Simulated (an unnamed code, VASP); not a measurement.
SnS: VASP beside the unnamed code

```
Sn S
1.0
     0.00000    3.38905    3.38905
     3.38905    0.00000    3.38905
     3.38905    3.38905    0.00000
Sn S
1 1
Direct
  0.00000 0.00000 0.00000
  0.75000 0.75000 0.75000
```

Alike in both runs: task single point; functional LDA; k mesh 10 × 10 × 10; occupations gaussian, width 0.05 eV; no spin polarisation.

```csv
,VASP,unnamed code
version,VASP 6.6.1,unnamed code
potentials or method,"VASP PAW LDA potentials, release 64 (Sn_d, S)","scalar-relativistic, plane waves, PAW"
plane-wave cutoff (eV),520,420
valence electrons in the cell,20,20
```

|  | VASP | unnamed code | unnamed code less VASP |
| --- | --- | --- | --- |
| gap on the k mesh at the Fermi level (eV) | 0.41 | 0.42 | +0.010 |
| least direct gap on the mesh (eV) | 0.82 | 0.83 | +0.009 |
| pressure (GPa) | -5.5 | -5.5 | 0.00 |

Caveats: spin-orbit coupling is left out, which moves the levels of the heavy elements. A k mesh can miss the band edges.

How long it took:

- unnamed code: 13 s of wall time on 1 thread (processor not recorded), started by `dft run input.yaml --threads 1 --pin off --max-ram 1331MiB --backend cpu --events-out ev --progress --plain --runs-dir out`.

Each run was timed once on a host shared with other jobs, which can slow it. A run may also have computed things that aren't shown. The unnamed code was a development build. These times show the scale of the cost.
